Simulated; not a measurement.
Input, command and steps of a relaxation.

```yaml
crystal:
  lattice:
    - [4.8544188162, 0.0024437429, -0.0370241204]
    - [0.0026661182, 5.2934943372, -0.0009154176]
    - [-0.0285343225, -0.0006466633, 3.7410975134]
  atoms:
    - { symbol: Ca, position: [0.0, 0.0, 0.0] }
    - { symbol: Ca, position: [0.5, 0.5, 0.5] }
    - { symbol: C, position: [1.1290115103, 0.4999414273, -0.0080103994] }
    - { symbol: C, position: [0.6290557807, 0.0001901246, 0.492109083] }
    - { symbol: C, position: [0.3709442193, 0.9998098754, 0.507890917] }
    - { symbol: C, position: [0.8709884897, 0.5000585727, 0.0080103994] }
basis:
  ecutwfc: 420
kpoints:
  mp_grid: { grid: [6, 4, 6] }
hamiltonian:
  xc: pbe
  dispersion: d3bj
scf:
  occupations: { method: gaussian, width: 0.02 }
output:
  forces: true
  stress: true
  eigenvalues: true
relax:
  adjacent_minimum: "off"
  f_tol: 0.04
  max_steps: 70
  cell: { stress_tol: 0.2 }
```

```bash
dft run input.yaml --threads 2 --pin off --max-ram 5120MiB --backend cpu --events-out ev --progress --plain --runs-dir out
```

All numbers below come from DFT PBE+D3(BJ), scalar-relativistic, plane waves, PAW.

Of 3 frames 3 are shown, positions in Å and forces in eV/Å; the SCF threshold varies from step to step. Steps run on the plane waves of an earlier cell, with a Pulay correction in the pressure. The basis is chosen afresh for the last frame, the zero of the energies, and can be on the way; energy and pressure step there, also at an unchanged geometry.

```xyz
6
Lattice="4.8544 0.0024 -0.0370 0.0027 5.2935 -0.0009 -0.0285 -0.0006 3.7411" Properties=species:S:1:pos:R:3:forces:R:3 pbc="T T T" step=1 free_energy_over_end_meV_per_atom=0.01 pressure_GPa=0.02
Ca    0.0000    0.0000    0.0000    0.0000    0.0000    0.0000
Ca    2.4143    2.6476    1.8516    0.0000    0.0000    0.0000
C     5.4823    2.6492   -0.0722    0.0450    0.0020    0.0020
C     3.0397    0.0022    1.8177    0.0150   -0.0010    0.0030
C     1.7889    5.2931    1.8854   -0.0150    0.0010   -0.0030
C     4.2292    2.6492   -0.0027   -0.0450   -0.0020   -0.0020
6
Lattice="4.8539 0.0007 -0.0355 0.0007 5.2933 -0.0001 -0.0273 -0.0001 3.7398" Properties=species:S:1:pos:R:3:forces:R:3 pbc="T T T" step=2 free_energy_over_end_meV_per_atom=-0.01 pressure_GPa=0.02
Ca    0.0000    0.0000    0.0000    0.0000    0.0000    0.0000
Ca    2.4136    2.6470    1.8521    0.0000    0.0000    0.0000
C     5.4811    2.6483   -0.0684    0.0030   -0.0030    0.0030
C     3.0401    0.0011    1.8194   -0.0010   -0.0030    0.0030
C     1.7871    5.2928    1.8848    0.0010    0.0030   -0.0030
C     4.2274    2.6464   -0.0026   -0.0030    0.0030   -0.0030
6
Lattice="4.8539 0.0007 -0.0355 0.0007 5.2933 -0.0001 -0.0273 -0.0001 3.7398" Properties=species:S:1:pos:R:3:forces:R:3 pbc="T T T" step=3 free_energy_over_end_meV_per_atom=0.00 pressure_GPa=0.02
Ca    0.0000    0.0000    0.0000    0.0000    0.0000    0.0000
Ca    2.4136    2.6470    1.8521    0.0000    0.0000    0.0000
C     5.4811    2.6483   -0.0684    0.0030   -0.0030    0.0030
C     3.0401    0.0011    1.8194    0.0000   -0.0030    0.0030
C     1.7871    5.2928    1.8848    0.0000    0.0030   -0.0030
C     4.2274    2.6464   -0.0026   -0.0030    0.0030   -0.0030
```

It took 17 s on 2 threads of Arm Neoverse V1, with other jobs on the host, peak memory 0.44 GiB.